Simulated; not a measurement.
Magnetic states of Fe$_{3}$N

```yaml
crystal:
  lattice:
    - [4.71600, 0.00000, 0.00000]
    - [-2.35800, 4.08418, 0.00000]
    - [0.00000, 0.00000, 4.39400]
  atoms:
    - { symbol: Fe, position: [0.00000, 0.66655, 0.00000] }
    - { symbol: Fe, position: [0.33345, 0.33345, 0.00000] }
    - { symbol: Fe, position: [0.66655, 0.00000, 0.00000] }
    - { symbol: Fe, position: [0.33345, 0.00000, 0.50000] }
    - { symbol: Fe, position: [0.66655, 0.66655, 0.50000] }
    - { symbol: Fe, position: [0.00000, 0.33345, 0.50000] }
    - { symbol: N, position: [0.33333, 0.66667, 0.25000] }
    - { symbol: N, position: [0.66667, 0.33333, 0.75000] }
```

All energies were calculated with an electronic-structure code (r2SCAN; 500 eV; 7×7×6 Γ-centred mesh; fermi-dirac occupations of width 0.050 eV). The atoms are fixed and numbered as listed; spin is collinear, without spin-orbit coupling.

The cycle has several fixed points for this cell. Moments (μB):

```json
{"state": "A", "Fe1": "2.37", "Fe2": "2.40", "Fe3": "-2.34", "Fe4": "-2.40", "Fe5": "2.34", "Fe6": "-2.37", "other atoms together": "0.00", "size of the net moment a cell": "0.00"}
{"state": "B", "Fe1": "2.36", "Fe2": "2.36", "Fe3": "-2.48", "Fe4": "2.48", "Fe5": "-2.36", "Fe6": "-2.36", "other atoms together": "0.00", "size of the net moment a cell": "0.00"}
{"state": "C", "Fe1": "2.46", "Fe2": "2.46", "Fe3": "2.39", "Fe4": "2.35", "Fe5": "-2.40", "Fe6": "-2.40", "other atoms together": "-0.03", "size of the net moment a cell": "4.93"}
{"state": "D", "Fe1": "2.40", "Fe2": "2.40", "Fe3": "2.40", "Fe4": "-2.40", "Fe5": "-2.40", "Fe6": "-2.40", "other atoms together": "0.00", "size of the net moment a cell": "0.00"}
{"state": "E", "Fe1": "0.00", "Fe2": "0.00", "Fe3": "0.00", "Fe4": "0.00", "Fe5": "0.00", "Fe6": "0.00", "other atoms together": "0.00", "size of the net moment a cell": "0.00"}
{"state": "F", "Fe1": "2.40", "Fe2": "2.40", "Fe3": "2.40", "Fe4": "2.40", "Fe5": "2.40", "Fe6": "2.40", "other atoms together": "-0.12", "size of the net moment a cell": "14.62"}
```

Site moments are taken in small spheres that don't touch (radius about 0.4 of the atom's shortest bond), so those of the magnetic atoms read low, and they needn't add up to the net moment. State E was run without spin polarisation.

Which state has the lowest energy at zero smearing, and how far up are the others?

State F (parallel moments) is lowest; C (antiparallel, not compensated) lies 96 meV above it, B (antiparallel, compensated) lies 108 meV above it, A (antiparallel, compensated) lies 117 meV above it, D (antiparallel, compensated) lies 121 meV above it, E (without moments) lies 647 meV above it, all counted an atom of the cell.

Which states have a gap on the mesh, and what pressure does each exert on this cell?

A: no gap, -1.4 GPa; B: no gap, -0.5 GPa; C: no gap, -0.3 GPa; D: no gap, -0.1 GPa; E: no gap, -30.6 GPa; F: no gap, -5.8 GPa (positive in compression). Moments take up room: without them the pressure is lower, so that state wants a smaller cell.

How much does the cell gain by forming moments?

647 meV an atom of the cell, or 862 meV for each Fe atom, against state E, which has none. In a metal like this the level decides whether moments form at all, so this is no ordering energy.

Of 5 runs begun from atoms with typed moments, each in a different pattern, 1 ended in state F: one start isn't enough to call a state the ground state.

The cell is that of a Crystallography Open Database entry, unchanged.

Caveats: only orders that fit this cell and collinear spins were tried, so the true order may need a larger cell or canted moments; atoms and cell are not relaxed, and each state would relax in its own way; r2SCAN overestimates the moments and magnetic energies of itinerant metals, and can make a paramagnetic metal magnetic; the k mesh is coarse, so differences of a few meV are uncertain where a state is a metal; at this level the entry's cell stands at -6 GPa (positive in compression); one start a pattern, so a lower state of the same pattern may exist; the nearest magnetic atoms form triangles, which frustrates antiparallel coupling, so the true order may be non-collinear or need another cell.
